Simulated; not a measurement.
COS on the (001) surface of PtSe2, space group P-3m1 (No. 164) (top face towards +c; held atoms: 1, 2, 3, 4), one molecule per 49.3 Å². Starting structure (flat, lowest atom O over a bridge Se-Se site; the molecule's atoms stand last):

```xyz
15
Lattice="7.5434 0.0000 0.0000 -3.7717 6.5328 0.0000 0.0000 0.0000 20.5608" Properties=species:S:1:pos:R:3 pbc="T T T"
Se    1.8859    1.0888    8.0000
Se    0.0000    4.3552    8.0000
Se    5.6576    1.0888    8.0000
Se    3.7717    4.3552    8.0000
Pt    0.0000    0.0000    9.2876
Pt   -1.8859    3.2664    9.2876
Pt    3.7717    0.0000    9.2876
Pt    1.8859    3.2664    9.2876
Se    0.0000    2.1776   10.5752
Se   -1.8859    5.4440   10.5752
Se    3.7717    2.1776   10.5752
Se    1.8859    5.4440   10.5752
O     0.0000    5.4440   13.0952
C     1.1934    5.7714   13.0952
S     2.7473    6.1978   13.0952
```

These are results of DFT PBE+D3(BJ), scalar-relativistic, plane waves, PAW, not measurements. Cutoff 420 eV; k points 3×3×1 on the computed 15-atom cell (Γ-centred); Gaussian smearing, width 0.10 eV; no spin polarisation. A dipole correction removes the field between periodic images along c.

E_ads is per molecule, from the clean relaxed slab and the free relaxed molecule; negative means bound; no zero-point or thermal terms, forces under 0.04 eV/Å, and the free molecule is spin-polarised where open-shell. Heights count from the highest slab atom.

**Question.** What does it relax to?

**Answer.** E_ads = -0.28 eV; the molecule stays whole. Final structure after 14 steps:

```
CELL_PARAMETERS angstrom
7.54340 0.00000 0.00000
-3.77170 6.53278 0.00000
0.00000 0.00000 20.56081
ATOMIC_POSITIONS crystal
Se 0.33333 0.16667 0.38909
Se 0.33333 0.66667 0.38909
Se 0.83333 0.16667 0.38909
Se 0.83333 0.66667 0.38909
Pt 0.99995 0.99988 0.45183
Pt 0.00006 0.50008 0.45183
Pt 0.49997 0.99989 0.45187
Pt 0.50001 0.50010 0.45139
Se 0.16810 0.33399 0.51411
Se 0.16641 0.83324 0.51446
Se 0.66623 0.33404 0.51411
Se 0.66624 0.83219 0.51422
O 0.46354 0.98189 0.66313
C 0.64229 0.07096 0.66408
S 0.88220 0.19094 0.66440
```

Each end is the local minimum that its start leads to.

Wall time of the runs, where recorded: PBE+D3(BJ) single point (3 runs, 3 to 15 atoms), 2.5 to 21 s each on 4 threads; PBE+D3(BJ) cell relaxation (3 atoms), 1.7 min on one thread; PBE+D3(BJ) relaxation (4 runs, 12 to 15 atoms), 38 s to 11 min each on 4 threads. They ran on AMD EPYC 7R43 (Zen 3) or Arm Neoverse V2. Launch command of the longest: `dft run input.yaml --threads 4 --pin off --max-ram 10240MiB --backend cpu --events-out ev --progress --plain --runs-dir out`. This isn't a like-for-like benchmark. The hosts were shared, so the times are rough. The program was a development build.
